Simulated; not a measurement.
Here is a calculation.

input.yaml

```yaml
crystal:
  lattice:
    - [0.0, 2.8304, 2.8304]
    - [2.8304, 0.0, 2.8304]
    - [2.8304, 2.8304, 0.0]
  atoms:
    - { symbol: As, position: [0.75, 0.75, 0.75] }
    - { symbol: Al, position: [0.0, 0.0, 0.0] }
hamiltonian:
  xc: pbe
  pseudopotentials: { kind: paw }
  dispersion: d3bj
kpoints:
  mp_grid: { grid: [8, 8, 8] }
scf:
  occupations: { method: fermi_dirac, width: 0.05 }
output:
  forces: true
  stress: true
relax:
  f_tol: 0.01
  max_steps: 40
  cell: { stress_tol: 0.05 }
```

Potentials or basis: built-in PAW.

The run is started by

```sh
$ dft run input.yaml --threads 2 --pin off --max-ram 5632MiB --backend cpu --events-out ev --progress --plain --runs-dir out
```

Task: Predict the relaxed volume.

Result: 22.72 Å³/atom.

Task: What does it give for the space group after relaxing (to 0.05 Å)?

Result: F-43m (No. 216).

Task: What does it give for the band gap on the k mesh?

Result: 1.45 eV.

Final structure:
```
CELL_PARAMETERS angstrom
0.00000 2.83210 2.83210
2.83210 0.00000 2.83210
2.83210 2.83210 0.00000
ATOMIC_POSITIONS crystal
As 0.75000 0.75000 0.75000
Al 0.00000 0.00000 0.00000
```

Caveat: the plane-wave basis is chosen anew once the cell has moved, so the energies of steps on either side of that aren't comparable. A k mesh can miss the band edges.

Run time: the PBE+D3(BJ) cell relaxation behind this (2 atoms in its input) took 14 s of wall time on 2 threads of Intel Xeon at 2.5 GHz (Skylake/Cascade Lake), with a peak memory of 0.34 GiB. The host was shared, and the program was a development build.
